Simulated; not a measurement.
## NbSb₂: reading a single point

```xyz
6
Lattice="5.1633 1.8315 0.0000 5.1633 -1.8315 0.0000 4.2110 0.0000 -7.2731" Properties=species:S:1:pos:R:3 pbc="T T T"
Sb    5.5637    0.0000   -7.0768
Sb    8.9739    0.0000   -0.1964
Nb   11.6361    0.0000   -5.0621
Nb    2.9014    0.0000   -2.2110
Sb    8.7107    0.0000   -4.4148
Sb    5.8268    0.0000   -2.8583
```

Single point with r2SCAN, no spin polarisation. Cutoff 500 eV, PAW datasets, 8×8×4 Γ-centred k mesh, fermi-dirac filling (width 0.0296 eV).

(1) Is the cell too large or too small?

(2) What happens at the Fermi level?

(3) What is the formation energy?

(4) Which atom feels the largest force, and which way?

Origin: a database entry at a rescaled volume.

Answers

(1) The pressure is -0.2 GPa (compression positive), so with the atoms held at these fractions the cell is close to zero pressure. The principal stresses -0.8, -0.6, 0.8 GPa differ, so its shape would change too.

(2) It is a metal, with about 0.62 states/eV a cell as the mean within 0.25 eV of the Fermi level, mostly Nb d (70 %) and Sb p (26 %).

(3) -0.31 eV an atom against the elements' usual phases (free molecules for gases, crystals otherwise, with no correction for O₂ or N₂), so it is bound against them; other compounds may still compete. Relaxing would lower it.

(4) The largest is on Sb1 (and as large on other atoms): 0.76 eV/Å, components (0.56, 0.00, 0.51). It makes 146° with the line to a nearest neighbour, Sb2 at 2.73 Å, pointing away from it.

The run behind this (6 atoms in its input) took 2.7 min on one thread (processor not recorded). The program was a development build.
